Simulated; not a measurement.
The system is CuO (Tenorite).

```
Cu O
1.0
     2.34185   -1.71130    0.00000
     2.34185    1.71130    0.00000
    -0.85003    0.00000    5.05787
Cu O
2 2
Direct
  0.50000 0.00000 0.50000
  0.00000 0.50000 0.00000
  0.41840 0.58160 0.75000
  0.58160 0.41840 0.25000
```

- Program: an electronic-structure code
- Task: relaxation of cell and atoms
- Functional: BLYP
- Dispersion: D4
- Potentials or basis: built-in PAW
- Cutoff: 420 eV (not typed: the program's choice for these potentials)
- k mesh: 10 × 10 × 5
- Occupations: fermi-dirac, width 0.05 eV
- Spin: no spin polarisation

At the start: volume 10.13 Å³/atom.

Where does the relaxation end?

It ends after 22 steps and the volume is 11.02 Å³/atom (+8.7 %); space group P4_2/mmc (No. 131, to 0.05 Å).

Step by step:
```csv
step,energy change (eV),largest force (eV/Å),volume (Å³)
1,0.0000,0.2245,40.54
2,-0.0244,0.2168,41.45
3,-0.0514,0.0711,42.89
4,-0.0619,0.0380,42.98
5,-0.0670,0.0052,43.00
6,-0.0673,0.0005,42.96
7,-0.0672,0.0000,42.97
8,-0.1067,0.0010,42.97
9,-0.1225,0.0054,43.58
10,-0.1263,0.0014,43.87
11,-0.1266,0.0005,43.84
12,-0.1408,0.0015,43.84
13,-0.1448,0.0174,43.97
14,-0.1447,0.0057,44.08
15,-0.1449,0.0000,44.03
16,-0.1449,0.0001,44.04
17,-0.1478,0.0004,44.04
18,-0.1484,0.0003,44.07
19,-0.1484,0.0001,44.08
20,-0.1488,0.0001,44.08
21,-0.1489,0.0002,44.09
22,-0.1490,0.0002,44.09
```

Final structure:
```
Cu O
1.0
     2.06324   -2.05816    0.16047
     2.06324    2.05816    0.16047
    -0.40232    0.00000    5.15951
Cu O
2 2
Direct
  0.50000 0.00000 0.50000
  0.00000 0.50000 0.00000
  0.49994 0.50006 0.75000
  0.50006 0.49994 0.25000
```

Caveat: the plane-wave basis is chosen anew once the cell has moved, so the energies of steps on either side of that aren't comparable; the pressure holds a Pulay correction of +0.8 GPa for the finite cutoff; the run has no spin polarisation; the PAW data sets come from PBE, with cores solved anew for the run's functional, which leaves a small shift of forces and pressure.

Run time: the BLYP+D4 cell relaxation behind this (4 atoms in its input) took 4.2 min on 2 threads of Intel Xeon at 2.5 GHz (Skylake/Cascade Lake), with a peak memory of 0.46 GiB. Launch command: `dft run input.yaml --threads 2 --pin off --max-ram 5632MiB --backend cpu --events-out ev --progress --plain --runs-dir out`. The host was shared, and the program was a development build.
